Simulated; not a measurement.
# AlGaN2, before and after

Recipe of this trial structure of AlGaN2: random cell by space group and Wyckoff sites (Pmmm, No. 47). Its size is a rough estimate.

start.xyz

```xyz
4
Lattice="3.6082 0.0000 0.0000 0.0000 3.7388 0.0000 0.0000 0.0000 4.2845" Properties=species:S:1:pos:R:3 pbc="T T T"
Al    0.0000    0.0000    2.1422
Ga    0.0000    1.8694    2.1422
N     0.0000    0.0000    3.5837
N     0.0000    0.0000    0.7008
```

Computed with an electronic-structure code, DFT PBE, scalar-relativistic, plane waves, PAW. Cutoff 420 eV, Gaussian smearing, Γ-centred meshes. Cell and atoms relax first on a coarse mesh and then on a finer one. In between, the cell is made exact in the group found at 0.06 Å. In metals the finer mesh still leaves noise of several meV/atom or more. The steps can't lower the symmetry of their start. No spin polarisation in the relaxation; trial moments died out in a coarse test.

end.xyz

```xyz
4
Lattice="2.7505 0.0000 0.0000 0.0000 5.2620 0.0000 0.0000 0.0000 5.2786" Properties=species:S:1:pos:R:3 pbc="T T T"
Al    0.0000    2.6310    0.0000
Ga    0.0000    2.6310    2.6393
N     0.0000    0.5751    0.0000
N     0.0000    4.6869    0.0000
```

The symmetry stays Pmmm (No. 47). The volume per atom grows by 32.2 %, from 14.4 to 19.1 Å³. The shortest distance goes from 1.40 Å (N–N) to 1.15 Å (N–N). The energy falls by about 2.7 eV/atom (the start's value is from the coarse mesh). The end is written in a standard setting, so origin, axes and order of atoms can differ from the start's.

```yaml
Volume_per_atom: 19.10 Å³
Density: 2.71 g/cm³
Formation_energy: +0.41 eV/atom
Gap_on_the_18×10×10_mesh_of_the_4-atom_cell: 0 eV (a metal)
```

Energies over the elements count from the elements' standard structures at the same level (N₂ as a molecule), with no fitted energy shifts. A positive value: parting into the elements would lower its energy.

The last run used Gaussian smearing of 0.10 eV. A structure relaxed within its symmetry needn't be a true minimum. In all, the 3 runs took 2.9 min on 1 thread of Intel(R) Xeon(R) 6975P-C (Granite Rapids), on a shared host. Another cell of AlGaN2 relaxed alike, in P3m1 (a Materials Project cell), lies 1.31 eV/atom lower, so this cell isn't the stable form at this level.
